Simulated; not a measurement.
CsBrF6 (started from an entry of an open crystallographic database) was relaxed with 4 functionals, cell and atoms free, the symmetry of the start kept (meshes: PBE 4×4×4, r2SCAN 4×4×4, PBEsol 4×4×4, LDA 4×4×4). Calculated for a static, non-magnetic cell.

The PBE result:
Space group R-3:H (No. 148). a = 8.245 Å, b = 8.245 Å, c = 8.296 Å, α = 90.00°, β = 90.00°, γ = 120.00°
```csv
atom,site,symmetry,x,y,z
Cs,3b,-3.,0.0000,0.0000,0.5000
Br,3a,-3.,0.0000,0.0000,0.0000
F,18f,1,0.5479,0.7906,0.5321
```

Space group R-3 (No. 148), trigonal; a = 8.245 Å, c = 8.296 Å in the conventional setting, 20.35 Å³ an atom. Around Cs lie 12 F at 3.24–3.40 Å; around Br lie 6 F at 1.90 Å; around F lie 1 Br at 1.90 Å and 2 Cs at 3.24–3.40 Å.

**Question.** Order the functionals by the relaxed volume, smallest first.
A. LDA
B. PBE
C. r2SCAN
D. PBEsol

**Answer.** A (16.03 Å³/atom), C (17.89 Å³/atom), D (18.63 Å³/atom), B (20.35 Å³/atom).

**Question.** What lattice does LDA give?

**Answer.** a = 7.596 Å, c = 7.699 Å; the volume differs by -21.2 % from PBE's. Cs has 12 F at 2.98–3.14 Å; Br has 6 F at 1.87 Å; F has 1 Br at 1.87 Å and 2 Cs at 2.98–3.14 Å.

**Question.** What lattice does r2SCAN give?

**Answer.** a = 7.874 Å, c = 7.996 Å; the volume differs by -12.1 % from PBE's. Cs is surrounded by 12 F at 3.13–3.27 Å; Br is surrounded by 6 F at 1.88 Å; F is surrounded by 1 Br at 1.88 Å and 2 Cs at 3.13–3.27 Å.

**Question.** Held at the r2SCAN cell, what mean stress do LDA and PBE find, and does its sign point to their own minimum?

**Answer.** Yes. LDA -2.53 GPa, and its relaxed volume is -10.4 % from r2SCAN's; PBE +2.89 GPa, and its relaxed volume is +13.8 % from r2SCAN's. Compression counts positive, so a positive stress asks for a larger cell.

Wall time of the runs with 8 atoms in the input: LDA single point, 6.6 s; PBE band structure, 7.4 s; LDA relaxation, 32 s; PBE relaxation, 32 s; PBEsol relaxation, 34 s; r2SCAN relaxation, 65 s. They ran on 4 threads of Intel Xeon Platinum 8259CL (Skylake/Cascade Lake). Launch command: `dft run input.yaml --threads 4 --pin off --max-ram 7372MiB --backend cpu --events-out ev --progress --plain --runs-dir out`. This isn't a like-for-like benchmark. The hosts were shared, and the program was a development build.
